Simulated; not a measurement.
The system is TiAs.

```
CELL_PARAMETERS angstrom
3.68019 0.00000 0.00000
-1.84009 3.18714 0.00000
0.00000 0.00000 6.02367
ATOMIC_POSITIONS crystal
As 0.33333 0.66667 0.25000
As 0.66667 0.33333 0.75000
Ti 0.00000 0.00000 0.00000
Ti 0.00000 0.00000 0.50000
```

The cell is a database's computed one.

Program: an electronic-structure code. Alike in all runs: cell as given; basis error allowed 0.002 eV/atom. Hardware: 2 threads of Arm Neoverse V2, on a shared host.

Q: Order these runs on this cell by their wall time, lowest first.
A. task band structure; level PBEsol; potentials or basis all-electron LAPW, relativistic spinors; spin SOC, no magnetisation; k mesh 6 × 6 × 4; cutoff (eV) 246; smearing fermi-dirac 0.05 eV; mesh quality coarse
B. task single point; level PBEsol; potentials or basis all-electron LAPW, scalar-relativistic; spin off; k mesh 5 × 5 × 3; cutoff (eV) 244; smearing fermi-dirac 0.03 eV; mesh quality coarse
C. task band structure; level r2SCAN; potentials or basis all-electron LAPW, scalar-relativistic; spin off; k mesh 8 × 8 × 5; cutoff (eV) 244; smearing fermi-dirac 0.05 eV; mesh quality not flagged

A: B (4 s), C (23 s), A (130 s).

Caveats: some runs use coarse meshes; the k mesh is thin for a metal, which can move the energy by tens of meV per atom (some runs).

Not every run made on this cell is shown here.
